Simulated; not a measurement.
Crystal: TiO.

```
Ti O
1.0
     3.03100    0.00000    0.00000
    -1.51550    2.62492    0.00000
     0.00000    0.00000    3.23770
Ti O
1 1
Direct
  0.66667 0.33333 0.00000
  0.00000 0.00000 0.50000
```

| Item | Value |
| --- | --- |
| Program | unnamed code |
| Task | relaxation of cell and atoms |
| Functional | PBEsol |
| Potentials or basis | built-in PAW |
| Cutoff | 420 eV (not typed: the program's choice for these potentials) |
| k mesh | 10 × 10 × 8 |
| Occupations | fermi-dirac, width 0.05 eV |
| Spin | no spin polarisation |

At the start: volume 12.88 Å³/atom.

How do energy, volume and symmetry change on relaxing?

It ends after 10 steps and the volume is 9.41 Å³/atom (-26.9 %); space group P-6m2 (No. 187, to 0.05 Å).

The path:
```tsv
step	energy change (eV)	largest force (eV/Å)	volume (Å³)
1	0.0000	0.0000	25.76
2	-0.6780	0.0000	23.04
3	-1.1265	0.0000	20.60
4	-1.2486	0.0000	18.52
5	-1.2534	0.0000	18.93
6	-1.2538	0.0000	18.89
7	-1.2539	0.0000	18.87
8	-1.2469	0.0000	18.87
9	-1.2472	0.0000	18.82
10	-1.2470	0.0000	18.82
```

Final structure:
```
Ti O
1.0
     2.78921    0.00000    0.00000
    -1.39460    2.41553    0.00000
     0.00000    0.00000    2.79328
Ti O
1 1
Direct
  0.66667 0.33333 0.00000
  0.00000 0.00000 0.50000
```

Caveat: the volume moved by over 15 %; the plane-wave basis is chosen anew once the cell has moved, so the energies of steps on either side of that aren't comparable; the pressure holds a Pulay correction of +0.7 GPa for the finite cutoff; the PAW data sets come from PBE, with cores solved anew for the run's functional, which leaves a small shift of forces and pressure.

Run time: the PBEsol cell relaxation behind this (2 atoms in its input) took 12 s (wall time) on 2 threads of Intel Xeon Platinum 8259CL (Skylake/Cascade Lake), with a peak memory of 0.41 GiB. The command was `dft run input.yaml --threads 2 --pin off --max-ram 5632MiB --backend cpu --events-out ev --progress --plain --runs-dir out`. The host was shared with other jobs. The program was a development build.
